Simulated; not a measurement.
LaPtGe

Method: r²SCAN, scalar-relativistic; no spin polarisation; PAW, 500 eV, Γ-centred 10×10×10 mesh, 0.05 eV Gaussian smearing. The datasets are the program's generated set soft_2.

```
CELL_PARAMETERS angstrom
-2.14596 2.14596 7.51466
2.14596 -2.14596 7.51466
2.14596 2.14596 -7.51466
ATOMIC_POSITIONS crystal
Ge 0.66926 0.16926 0.50000
Ge 0.91926 0.91926 0.00000
La 0.24913 0.74913 0.50000
La 0.49913 0.49913 0.00000
Pt 0.83561 0.33561 0.50000
Pt 0.08561 0.08561 0.00000
```

The chain of runs began from a structure of the Materials Project database, expanded in volume; all values here are this work's own. Such entries can be computed or ordered models and not known phases.

Cell and atoms are those of this level's equilibrium.

```
Space group                                           : I4_1md (No. 109)
Volume                                                : 23.07 Å³/atom
Formation energy from the elements (0 K, uncorrected) : -1.21 eV/atom
Bulk modulus (Birch–Murnaghan)                        : 107 GPa
Pressure derivative B0′                               : 4.4
```

Q: Fill in the f electrons (orthogonalised atomic orbitals) (r²SCAN).

A: La 0.20.

Q: Fill in the band gap (r²SCAN).

A: zero (metallic).

Q: What does r²SCAN give for the Bader charges?

A: Ge -0.33; La 1.66; Pt -1.33 e.

**What was measured.** From “Pressure-induced enhancement of superconductivity in a non-centrosymmetric compound LaPtGe”, 2024, arxiv:2403.14568, for a powder of LaPtGe at 300 K: lattice constant a 4.265 Å; lattice constant c 15.02 Å.

**Against experiment.** Against the measured lattice constant a of LaPtGe, 4.265 Å (300 K; powder; “Pressure-induced enhancement of superconductivity in a non-centrosymmetric compound LaPtGe”, 2024, arxiv:2403.14568), the calculated 4.292 Å is off by +0.6 %. Against the measured lattice constant c of LaPtGe, 15.02 Å (300 K; powder; “Pressure-induced enhancement of superconductivity in a non-centrosymmetric compound LaPtGe”, 2024, arxiv:2403.14568), the calculated 15.029 Å is off by +0.1 %. The calculation is for a static lattice, without zero-point motion or thermal expansion.

Spin–orbit coupling, which matters for such heavy elements, is left out.

Wall-clock times with 6 atoms in the input, where recorded: r2SCAN fixed-volume relaxation (5 runs), 1.9 to 3.1 min each; r2SCAN single point, 3.2 min. They ran on 4 threads of AMD EPYC 7R43 (Zen 3). Launch command: `dft run input.yaml --threads 4 --pin off --max-ram 7168MiB --backend cpu --events-out ev --progress --plain --runs-dir out`. This isn't a like-for-like benchmark. The hosts were shared, so the times are rough. The program was a development build.
